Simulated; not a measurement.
Band structure of LaSi₂Ru₂

```
CELL_PARAMETERS angstrom
-2.10980 2.10980 4.97530
2.10980 -2.10980 4.97530
2.10980 2.10980 -4.97530
ATOMIC_POSITIONS crystal
La 0.00000 0.00000 0.00000
Si 0.37500 0.37500 0.00000
Si 0.62500 0.62500 0.00000
Ru 0.75000 0.25000 0.50000
Ru 0.25000 0.75000 0.50000
```

Atom numbers follow the list: La1, Si2, Si3, Ru4, Ru5.

The cell comes from COD entry 1538187, which wasn't checked; take it as a given geometry. Its inner coordinates are ideal values, not refined ones.

Spin polarisation is left out, and whether a magnetic state lies lower isn't shown here.

No spin–orbit coupling, which matters for the heavy atoms here.

Theory: DFT, PBE, all-electron LAPW, scalar-relativistic.

Settings: a Γ-centred 10×10×10 k mesh, Fermi–Dirac smearing of 0.03 eV, basis error target 0.5 meV/atom, no spin polarisation.

Points in fractions of the reciprocal vectors of this cell: Γ (0, 0, 0), X (0, 0, 0.5), P (0.25, 0.25, 0.25), N (0, 0.5, 0), M (0.5, 0.5, -0.5), S (0.295, 0.705, -0.295), S0 (-0.295, 0.295, 0.295). The path joins them by straight lines in the order Γ–X–P–N–Γ–M–S–S0–Γ; legs that retrace an earlier one aren't tabulated. Energies are in eV from the Fermi level.

Q: Metal or insulator at this level of theory?

A: No gap opens: metallic or semimetallic.

Q: Tabulate bands 56 to 61, counted from the lowest band of the run, along the path.

A: 
| k (1/Å) | point | band 56 | band 57 | band 58 | band 59 | band 60 | band 61 |
| --- | --- | --- | --- | --- | --- | --- | --- |
| 0.00 | Γ | -0.65 | -0.41 | -0.33 | -0.33 | 0.12 | 1.41 |
| 0.15 |  | -0.69 | -0.43 | -0.39 | -0.31 | 0.05 | 1.49 |
| 0.30 |  | -0.81 | -0.58 | -0.55 | -0.12 | -0.04 | 1.14 |
| 0.45 |  | -0.85 | -0.78 | -0.70 | 0.00 | 0.09 | 1.05 |
| 0.60 |  | -0.96 | -0.88 | -0.67 | -0.03 | 0.09 | 1.21 |
| 0.75 |  | -0.96 | -0.85 | -0.60 | -0.44 | 0.14 | 1.46 |
| 0.90 |  | -0.96 | -0.75 | -0.73 | -0.54 | 0.08 | 1.67 |
| 1.05 | X | -1.20 | -0.70 | -0.57 | -0.52 | -0.03 | 1.74 |
| 1.10 |  | -1.20 | -0.70 | -0.57 | -0.52 | -0.04 | 1.74 |
| 1.14 |  | -1.20 | -0.67 | -0.57 | -0.52 | -0.06 | 1.75 |
| 1.19 |  | -1.19 | -0.63 | -0.57 | -0.52 | -0.10 | 1.77 |
| 1.23 |  | -1.19 | -0.57 | -0.56 | -0.53 | -0.15 | 1.79 |
| 1.28 |  | -1.18 | -0.56 | -0.53 | -0.51 | -0.22 | 1.81 |
| 1.32 |  | -1.18 | -0.55 | -0.54 | -0.43 | -0.29 | 1.84 |
| 1.37 | P | -1.17 | -0.54 | -0.54 | -0.36 | -0.36 | 1.86 |
| 1.47 |  | -1.15 | -0.72 | -0.63 | -0.31 | -0.13 | 1.86 |
| 1.58 |  | -1.18 | -0.86 | -0.76 | -0.27 | 0.18 | 1.89 |
| 1.69 |  | -1.33 | -0.93 | -0.85 | -0.29 | 0.49 | 1.88 |
| 1.79 |  | -1.48 | -1.06 | -0.95 | -0.34 | 0.73 | 1.84 |
| 1.90 |  | -1.40 | -1.19 | -1.11 | -0.39 | 0.78 | 1.86 |
| 2.01 |  | -1.39 | -1.33 | -1.12 | -0.44 | 0.68 | 1.94 |
| 2.11 | N | -1.51 | -1.41 | -1.06 | -0.45 | 0.61 | 1.99 |
| 2.23 |  | -1.47 | -1.32 | -1.04 | -0.44 | 0.65 | 1.80 |
| 2.34 |  | -1.23 | -1.06 | -0.97 | -0.41 | 0.76 | 1.35 |
| 2.46 |  | -0.97 | -0.83 | -0.75 | -0.38 | 0.83 | 0.93 |
| 2.58 |  | -0.72 | -0.57 | -0.53 | -0.35 | 0.38 | 1.15 |
| 2.69 |  | -0.59 | -0.52 | -0.40 | -0.23 | 0.11 | 1.38 |
| 2.81 |  | -0.65 | -0.38 | -0.38 | -0.28 | 0.09 | 1.45 |
| 2.92 | Γ | -0.65 | -0.41 | -0.33 | -0.33 | 0.12 | 1.41 |
| 3.01 |  | -0.56 | -0.29 | -0.29 | -0.18 | 0.14 | 1.41 |
| 3.10 |  | -0.36 | -0.17 | -0.17 | 0.05 | 0.37 | 1.41 |
| 3.19 |  | -0.09 | 0.01 | 0.01 | 0.07 | 0.84 | 1.41 |
| 3.28 |  | 0.08 | 0.22 | 0.22 | 0.23 | 1.32 | 1.41 |
| 3.37 |  | 0.08 | 0.42 | 0.42 | 0.57 | 1.41 | 1.75 |
| 3.46 |  | 0.08 | 0.56 | 0.56 | 0.87 | 1.41 | 2.12 |
| 3.55 | M | 0.08 | 0.62 | 0.62 | 0.99 | 1.41 | 2.37 |
| 3.64 |  | 0.04 | 0.37 | 0.53 | 1.17 | 1.44 | 2.36 |
| 3.73 |  | -0.08 | -0.02 | 0.32 | 1.39 | 1.44 | 2.32 |
| 3.81 |  | -0.43 | -0.28 | 0.05 | 1.36 | 1.49 | 2.29 |
| 3.90 |  | -0.80 | -0.52 | -0.24 | 1.22 | 1.37 | 2.15 |
| 3.99 |  | -1.10 | -0.78 | -0.56 | 1.09 | 1.15 | 1.94 |
| 4.08 |  | -1.32 | -1.01 | -0.88 | 0.95 | 0.96 | 1.69 |
| 4.16 | S | -1.47 | -1.20 | -1.16 | 0.81 | 0.87 | 1.40 |
| 4.26 |  | -1.49 | -1.35 | -1.21 | 0.49 | 0.80 | 1.51 |
| 4.36 |  | -1.50 | -1.41 | -1.23 | 0.00 | 0.70 | 1.78 |
| 4.46 |  | -1.52 | -1.40 | -1.10 | -0.38 | 0.62 | 1.96 |
| 4.56 |  | -1.52 | -1.40 | -1.10 | -0.38 | 0.62 | 1.96 |
| 4.65 |  | -1.50 | -1.41 | -1.23 | 0.00 | 0.70 | 1.78 |
| 4.75 |  | -1.49 | -1.35 | -1.21 | 0.49 | 0.80 | 1.51 |
| 4.85 | S0 | -1.47 | -1.20 | -1.16 | 0.81 | 0.87 | 1.40 |
| 4.98 |  | -1.64 | -1.54 | -1.24 | 0.67 | 0.78 | 0.96 |
| 5.10 |  | -1.59 | -1.35 | -1.22 | 0.52 | 0.53 | 0.78 |
| 5.23 |  | -1.33 | -1.01 | -1.00 | 0.12 | 0.33 | 0.88 |
| 5.35 |  | -0.96 | -0.65 | -0.63 | -0.25 | 0.13 | 1.08 |
| 5.48 |  | -0.66 | -0.64 | -0.43 | -0.33 | 0.00 | 1.35 |
| 5.60 |  | -0.69 | -0.42 | -0.41 | -0.30 | 0.07 | 1.47 |
| 5.73 | Γ | -0.65 | -0.41 | -0.33 | -0.33 | 0.12 | 1.41 |

Run time: the run behind this (5 atoms in its input) needed 4.6 min of wall time on 2 threads of Intel Xeon Platinum 8259CL (Skylake/Cascade Lake), with a peak memory of 1.7 GiB. Launch command: `dft run input.yaml --threads 2 --pin off --max-ram 6144MiB --backend cpu --events-out ev --progress --plain --runs-dir out`. The host was shared with other jobs. The program was a development build.
